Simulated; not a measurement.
**YHSe under pressure: fit and missing row**

YHSe, P-6m2, a = 3.844 Å, c = 3.917 Å. The structure is a Materials Project entry; whether it is the stable form wasn't checked. The program: PBE, PAW, 420 eV, Γ-centred 9×9×8 mesh on 3 atoms, Gaussian smearing 0.02 eV; no spin polarisation. Cell and atoms are relaxed at each pressure, and no other structure is tried, so the rows at high pressure may lie past a change of phase.

| V (Å³/atom) | P (GPa) |
| --- | --- |
| ? | 39.99 |
| 14.080 | 19.99 |
| 15.130 | 10.00 |
| 15.824 | 5.00 |
| 16.327 | 2.00 |
| 16.710 | 0.00 |
| 17.131 | -1.94 |

**Question.** Take V0 = 16.710 Å³/atom, fit the third-order Birch–Murnaghan form to the other rows, and predict the missing volume.

**Answer.** With the Eulerian strain f = ½[(V0/V)^(2/3) − 1] and y = P/[3f(1 + 2f)^(5/2)], the form is the line y = B0 + 1.5 B0 (B0′ − 4) f. Rows (f, y): 0.06047, 82.8; 0.03423, 82.5; 0.01849, 82.3; 0.00779, 82.3; -0.00823, 81.9. Means f = 0.02255, y = 82.360; Σ(Δf)² = 0.002756, ΣΔfΔy = 0.03361; the slope is their ratio. y = 82.09 + 12.19 f GPa, so B0 = 82.1 GPa and B0′ = 4 + 2 × (12.19)/(3 × 82.09) = 4.10. P = 39.99 GPa is met at f = 0.10100 (y = 83.32), so V = V0 (1 + 2f)^(−3/2) = 12.680 Å³/atom. The run gave 12.677 Å³/atom, so the fit is 0.003 Å³/atom too high, a small miss on the scale of the series. The form still works here, 91 % of the fitted range beyond its end.

Cost: 14 of the runs behind this (inputs of 3 atoms) took 7.5 to 42 s of wall time each (median 16 s), on 1 to 4 threads of Arm Neoverse V2 (where recorded). Among them: PBE cell relaxation, 7.5 s on 4 threads. Some hosts were shared, and the program was a development build.
